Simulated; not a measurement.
**CaPd: strain energy, fitted**

CaPd, Pm-3m, a = 3.538 Å. The structure is a Materials Project entry; whether it is the stable form wasn't checked. The program: PBE, PAW, 420 eV, Γ-centred 12×12×12 mesh on 2 atoms, Gaussian smearing 0.10 eV; no spin polarisation. Series: shear of c along a, cell held, atoms fixed by symmetry; x is the strain in per cent (engineering shear). y is the free energy over the unstrained cell, V0 = 22.137 Å³/atom. Symmetry makes y even in x.

| x (%) | y (meV/atom) |
| --- | --- |
| 0.0 | 0.00 |
| 1.5 | 0.41 |
| 3.0 | 1.65 |
| 4.5 | 3.72 |
| 6.0 | 6.60 |
| 9.0 | ? |

Problem. Fit y = c2 x² + c4 x⁴ to the other rows, turn c2 into a modulus, and predict the missing energy.

Solution. Least squares on the rows shown. y = 0.1838 x² − 1.204×10⁻⁵ x⁴. In eV per unit strain² c2 is 1.838; this is the shear stiffness (E = ½ C V0 γ²): 2 × 1.838 × 160.2 / (22.137) = 27 GPa. At x = 9.0 the fit asked for gives 14.81 meV/atom. The run gave 14.83 meV/atom, so the fit is 0.02 meV/atom too low, a small miss on the scale of the series. The form still works here, 50 % of the fitted range beyond its end.

Time and hardware: 6 of the runs behind this (PBE single point; inputs of 2 atoms) needed 3.4 to 21 s of wall time each (median 19 s), on one thread (processor not recorded). The program was a development build.
